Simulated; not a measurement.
Below is a relaxed structure of Sr2HfO4. It was relaxed at this level from a Materials Project cell.

Computed with an electronic-structure code, DFT PBE, scalar-relativistic, plane waves, PAW. Cutoff 420 eV, Γ-centred mesh, Gaussian smearing, no spin polarisation.

```
CELL_PARAMETERS angstrom
-2.06328 2.06328 6.40394
2.06328 -2.06328 6.40394
2.06328 2.06328 -6.40394
ATOMIC_POSITIONS crystal
Sr 0.64773 0.64773 0.00000
Sr 0.35227 0.35227 0.00000
Hf 0.00000 0.00000 0.00000
O 0.50000 0.00000 0.50000
O 0.00000 0.50000 0.50000
O 0.83529 0.83529 0.00000
O 0.16471 0.16471 0.00000
```

Energies over the elements count from the elements' standard structures at the same level (O₂ as a molecule), with no fitted energy shifts.

(1) Find its symmetry and describe it.

(2) What is its formation energy per atom?

(3) Is it a metal?

## Answers

(1) I4/mmm (No. 139). Conventional cell: a = 4.127 Å, c = 12.808 Å. Sr has 1 O at 2.40 Å, 8 O at 2.80–2.93 Å and 4 Hf at 3.48 Å; around Hf lie 6 O at 2.06–2.11 Å and 8 Sr at 3.48 Å; O on a site of symmetry mmm is surrounded by 2 Hf at 2.06 Å and 4 Sr at 2.80 Å; O on a site of symmetry 4mm has 1 Hf at 2.11 Å, 1 Sr at 2.40 Å and 4 Sr at 2.93 Å.

(2) −3.133 eV/atom. It lies below the elements, which doesn't yet make it stable against other compounds or structures.

(3) No, the gap on the 8×8×8 mesh is 3.69 eV.

The last run used an 8×8×8 mesh for its 7-atom cell and Gaussian smearing of 0.02 eV. These runs have no spin–orbit coupling, which can matter for Hf. Kohn–Sham gaps at this level usually fall short of measured ones. A structure relaxed within its symmetry needn't be a true minimum.

Wall time of the runs with 7 atoms in the input, where recorded: PBE single point, 10 s; PBE cell relaxation (2 runs), 63 to 95 s each. They ran on one thread of Arm Neoverse V1. Launch command: `dft run input.yaml --threads 1 --pin off --max-ram 2560MiB --backend cpu --events-out ev --progress --plain --runs-dir out`. The times give a sense of scale, and aren't a controlled comparison. The hosts were shared, so the times are rough. The program was a development build.
